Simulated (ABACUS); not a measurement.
Runs of ABACUS 3.10.1 on AgI. It takes space group Fm-3m (No. 225, cubic). The conventional cell has a = 6.169 Å, b = 6.169 Å, c = 6.169 Å, α = 90.00°, β = 90.00°, γ = 90.00°. I (site symmetry m-3m) is surrounded by 6 Ag at 3.08 Å. Ag (site symmetry m-3m) has 6 I at 3.08 Å as nearest neighbours. Measurements of this composition are mostly on another form, of space group No. 229.

| task | potentials or basis | cell | gap on the mesh (eV) | pressure (GPa) | V0 of scaled cells (Å³/atom) | B0 (GPa) |
| --- | --- | --- | --- | --- | --- | --- |
| equation of state | PseudoDojo NC SR 0.4.1 PBE standard, TZDP LCAO (the cutoffs set its grid) | as given | - | - | 29.43 | 34 |
| single point | PseudoDojo NC SR 0.4.1 PBE standard, DZP LCAO (the cutoffs set its grid) | atoms moved at random, drawn with an rms of 0.05 Å | 0.74 | 0.7 | - | - |
| single point | PseudoDojo NC SR 0.4.1 PBE standard, DZP LCAO (the cutoffs set its grid) | as given | 0.74 | 0.6 | - | - |
| single point | PseudoDojo NC SR 0.4.1 PBE standard, TZDP LCAO (the cutoffs set its grid) | as given | 0.74 | (a) | - | - |
| equation of state | PseudoDojo NC SR 0.4.1 PBE standard, DZP LCAO (the cutoffs set its grid) | as given | - | - | (b) | 35 |

Alike in all rows: level PBE; no spin polarisation; k mesh 8 × 8 × 8; cutoff (eV) 1361; smearing fermi-dirac 0.05 eV.

Question: Estimate the missing entries.

Answer: (a) 0.1; (b) 29.84.

Caveats: the atomic orbitals were generated for these runs and aren't a published set; the basis of atomic orbitals isn't converged, which shifts pressures, moduli and gaps; spin-orbit coupling is left out, which moves the levels of the heavy elements (some runs).

A k mesh can miss the band edges, and the runs leave out spin-orbit coupling on Ag, I.

Wall time of the runs with 2 atoms in the input: PBE single point (3 runs), 4.8 to 9.1 s each; PBE equation of state (2 runs), 34 to 64 s each. They ran on 4 MPI ranks of Intel Xeon at 2.6 GHz (Ice Lake). Launch command: `OMP_NUM_THREADS=1 mpirun -np 4 abacus > log`. The times give a sense of scale, and aren't a controlled comparison. The hosts were shared with other jobs.
